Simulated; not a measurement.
# ScRu: what symmetry allows forces and stress to be

```
CELL_PARAMETERS angstrom
3.07949 0.00000 0.00000
0.00000 3.11357 0.01041
0.00000 0.01041 3.14147
ATOMIC_POSITIONS crystal
Sc 0.57805 0.50000 0.50000
Ru 0.92195 0.00000 0.00000
```

Theory: DFT PBE, scalar-relativistic, plane waves, PAW.

Plane waves to 420 eV, a k mesh through Γ of 12×12×12 on the computed 2-atom cell and Gaussian smearing (0.10 eV); no spin polarisation.

This distorted cell has space group P2, with 2 operations.

Question: Without a calculation: in which directions can each atom feel a force?

Answer: A force must be left unchanged by every operation that keeps its atom in place, so it lies in the space that those operations leave fixed. Atoms that the group maps onto each other feel forces of one size.
```
atom site symmetry operations at the site equivalent to atom allowed force (Cartesian)
 Sc1              2                       2                   1   along (1.00, 0.00, 0.00)
 Ru2              2                       2                   2   along (1.00, 0.00, 0.00)
```

That leaves 2 independent force components of 6, tied by 1 condition that the forces sum to zero, so 1 remains. A relaxation in this cell that keeps the symmetry moves the atoms in these directions alone.

Question: And the stress tensor?

Answer: It must be invariant under the point group, which leaves 4 independent components: xz, xy vanish.

Question: Do the computed values obey this?

Answer: Yes. Forces (eV/Å):
```
Sc1 -2.942  0.000  0.000
Ru2  2.942  0.000  0.000
```

Stress (GPa, compression positive, xx yy zz yz xz xy): 17.36 29.60 28.63 -0.71 0.00 0.00. The program imposes the same operations on density, forces and stress, so this confirms the analysis and is no independent test of the calculation.

The PBE single point behind this (2 atoms in its input) needed 26 s of wall time on one thread (processor not recorded). The program was a development build.
